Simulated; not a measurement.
A series in volume scale on ZrSe3

All results are calculated. Free energy against uniform scaling of the volume at fixed shape and fractions; periodic cell, basis, potentials, k mesh and filling as listed.

The cell before it is scaled or strained (space group P2_1/m, No. 11):
```
CELL_PARAMETERS angstrom
5.42890 0.00000 0.00000
0.00000 3.76130 0.00000
-1.23350 0.00000 9.39470
ATOMIC_POSITIONS crystal
Zr 0.28500 0.25000 0.65600
Zr 0.71500 0.75000 0.34400
Se 0.76200 0.25000 0.55400
Se 0.23800 0.75000 0.44600
Se 0.45600 0.25000 0.17400
Se 0.54400 0.75000 0.82600
Se 0.88800 0.25000 0.16900
Se 0.11200 0.75000 0.83100
```

Settings of every row: functional PBEsol; dispersion none; potentials PAW; wave cutoff 435.38 eV; density cutoff 1741.5 eV; k mesh 4x5x2; k shift 0x0x0; occupations fixed; smearing width 0 eV; spin none.

Limits: a layered crystal: even scaling strains the bonds within the layers, so this curve is stiffer than the crystal under pressure; coarse k mesh, up to 40 meV an atom off.

| row | volume scale | V (Å³/atom) | energy above lowest point (meV/atom) |
| --- | --- | --- | --- |
| 1 | 0.9406 | 22.555 | 13.4 |
| 2 | 0.9703 | 23.267 | 0.4 |
| 3 | 1 | 23.98 | 0 |
| 4 | 1.0297 | 24.692 | ? |
| 5 | 1.0594 | 25.404 | 29.6 |

Question: what energy above lowest point should row 4 give?

Worked fit of energy above lowest point. Take u = (V_r/V)^(2/3) − 1 with V_r = 23.623 Å³ an atom, which is twice the finite (Eulerian) strain; such expansions in the strain, on which the Birch-Murnaghan equation of state is built, carry the rest volume and the bulk modulus. The shown rows have u = 0.03132, 0.01017, -0.00995, -0.0473. Least squares give energy above lowest point = −1.24 + 21.1 × u + 14232 × u² meV/atom; a straight line predicts inner rows, each left out in turn, worse (root mean square 14 against 0.098 meV/atom). All shown rows lie on it to the printed digit. Its lowest point lies at u = -0.0007, or V = 23.65 Å³ an atom, and the curvature there gives the bulk modulus at fixed shape and fractions, B = (4/9)(1 + u)² E″(u)/V = 85.6 GPa. Letting shape and atoms relax would as a rule lower it, by much in layered, chain or molecular crystals. The withheld row has u = -0.02907, so the fit gives −1.24 + 21.1 × (-0.02907) + 14232 × (-0.02907)² = 10.2 meV/atom.

The calculation gave 10.3 meV/atom. The fit lies 0.1 meV/atom (0.34 % of the column's range) below it, one unit of the last digit.

Time and hardware: 5 timed runs behind this (inputs of 8 atoms) took 10 to 11 s of wall time each (median 11 s), on one thread of Arm Neoverse V1. The hosts were shared, so the times are rough. The program was a development build.
